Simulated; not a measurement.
**MgO: Li on a Mg site**

All numbers below come from DFT r2SCAN, scalar-relativistic, plane waves, PAW. (500 eV cutoff, 2×2×2 k-mesh, shifted by half a step, Gaussian smearing of 0.01 eV, collinear spin in charge 0 alone)

Host crystal, relaxed:

```cif
data_structure
_symmetry_space_group_name_H-M 'P 1'
_symmetry_Int_Tables_number 1
_cell_length_a 2.9730
_cell_length_b 2.9730
_cell_length_c 2.9730
_cell_angle_alpha 60.000
_cell_angle_beta 60.000
_cell_angle_gamma 60.000
_cell_volume 18.58
loop_
_atom_site_label
_atom_site_type_symbol
_atom_site_fract_x
_atom_site_fract_y
_atom_site_fract_z
_atom_site_occupancy
Mg1 Mg 0.00000 0.00000 0.00000 1
O1 O 0.50000 0.50000 0.50000 1
```

Supercell of 32 atoms, rows in host cell vectors: 1 -3 1; 1 1 -3; 1 1 1. Atoms relax at the host's cell from a start displaced at random by 0.06 Å near the defect, so other minima may exist. The cell is small, so energies carry finite-size errors of tenths of an eV. The host's Kohn–Sham gap is 5.68 eV. Atoms are taken from and returned to the elements' standard states. Charged cells are corrected for image charges with the computed static dielectric tensor (mean 9.8) and aligned with the host's potential at far atoms (alignment terms reach 0.27 eV; the program doubts the alignment in some charges, where it is up to 0.27 eV). No band-filling term is added, and the Fermi level counts from the host's valence band top.

With moments and this functional the run may sit in a state above the lowest one.

Defect: Li on a Mg site set at (0.000, 0.000, 0.000) of the host cell. Before relaxation its nearest neighbours are 6 O at 2.10 Å.

| charge | E_f at the valence band top (eV) | over the neutral state (eV) | moment (μB) | largest move (Å) | atoms near the site |
| --- | --- | --- | --- | --- | --- |
| 0 | 3.94 | 0.00 | 1.00 | 0.05 | 1 O at 2.14 Å, 5 O at 2.15 Å |
| -1 | 4.01 | 0.07 | 0.00 | 0.05 | 6 O at 2.15 Å |

Among the charges computed the stable one is 0 at the valence band top, changing to -1 at 0.07 eV. In charge 0 the cell has partly filled bands: a level of the defect may be part filled, the carrier may sit in the host's bands, or levels may cross between the k points, so transitions that involve it are doubtful. Without the alignment that the program doubts, the level (0/-1) would lie at -0.20 eV, outside the gap, so these runs don't decide whether the defect changes charge there.

Cost: 3 runs of about 17 core-minutes in all, on Intel Xeon Processor @ 2.70GHz (shared hosts).